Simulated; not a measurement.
# Two states of CrF2

```
CELL_PARAMETERS angstrom
4.74354 0.00000 0.00000
0.00000 4.72950 0.00000
-0.39775 0.00000 3.49096
ATOMIC_POSITIONS crystal
Cr 0.00000 0.00000 0.00000
Cr 0.50000 0.50000 0.50000
F 0.29700 0.29700 0.04400
F 0.20300 0.79700 0.45600
F 0.70300 0.70300 0.95600
F 0.79700 0.20300 0.54400
```

The numbers come from plane-wave PAW DFT: r2SCAN, with U_eff = 2.53 eV on Cr d (all-electron-ortho-atomic projectors), 500 eV, 4×4×5 Γ-centred k points, fermi-dirac occupations (width 0.1 eV). Nothing was relaxed.

State A: Cr1 up, Cr2 down (collinear spin). State B: Cr1 up, Cr2 up (collinear spin).

Compare the two self-consistent states.

State B is lower by 2.0 meV an atom at zero smearing.

```tsv
state	free energy (meV/atom)	largest moment in a small sphere (μB)	net moment (μB/cell)	gap on mesh (eV)	pressure (GPa)	largest force (eV/Å)
A	2.0	3.12	0.00	3.27	0.4	0.12
B	0.0	3.14	8.00	2.74	0.5	0.13
```

Origin: a database entry at a rescaled volume. Caveats: an odd or shifted mesh can miss the band edges, so this level's true gap may be smaller.

Two timed runs behind this (inputs of 6 atoms) took 54 s of wall time each, on one thread (processor not recorded). The program was a development build.
